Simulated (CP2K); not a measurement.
## NbRu under changes of volume

One of the cells (16.155 Å³/atom); the others are scaled copies at fixed shape and fractional positions:

```
CELL_PARAMETERS angstrom
2.84677 0.00000 0.00000
0.96381 2.67865 0.00000
-0.01185 -0.00833 4.23709
ATOMIC_POSITIONS crystal
Ru 0.50000 0.50000 0.50000
Nb 0.00000 0.00000 0.00000
```

The cell comes from a database or a generator and needn't be the stable form of this composition.

| Item | Value |
| --- | --- |
| Program | CP2K 2026.2 |
| Functional | PBEsol |
| Potentials or basis | POTENTIAL_UZH Ru GTH-PBE-q16, Nb GTH-PBE-q13; TZVP-MOLOPT-PBE-GTH basis |
| Density cutoff | 6123 eV |
| k mesh | 10 × 10 × 6 |
| Occupations | fermi-dirac, width 0.05 eV |
| Spin | no spin polarisation |

| volume (Å³/atom) | energy over the lowest point (meV/atom) | pressure (GPa) |
| --- | --- | --- |
| 15.186 | 8.87 | 7.3 |
| 15.509 | 0.00 | 1.7 |
| 15.832 | 1.91 | -3.4 |
| 16.155 | ? | ? |
| 16.478 | 33.64 | -11.9 |
| 16.801 | 61.51 | -15.5 |
| 17.124 | 96.26 | -18.7 |

Q: What does the run at 16.155 Å³/atom give?

A: Energy over the lowest point 13.46 meV/atom; pressure -7.9 GPa.

Worked out: A Birch-Murnaghan fit of order 3 (a polynomial in V^(-2/3)) to the other rows has its minimum at 15.61 Å³/atom with B0 = V·E''(V) = 249 GPa and B' = 4.4 at fixed shape and positions, which overstates the stiffness. It gives 13.47 meV/atom at 16.155 Å³/atom, against the run's 13.46, and -dE/dV = -7.9 GPa, against -7.9.

Energies are extrapolated to zero smearing.

Caveats: the potentials were made for another functional, which shifts forces and pressure; the basis of atomic orbitals isn't converged, which shifts pressures, moduli and gaps.

Run times: 7 timed runs behind this (PBEsol single point; inputs of 2 atoms) took 1.9 to 2.4 min of wall time each (median 2.2 min), on one thread of Arm Neoverse V2. Launch command: `OMP_NUM_THREADS=1 cp2k.psmp -i nbru_eos.inp -o nbru_eos.out`. The hosts were shared with other jobs, which can slow a run.
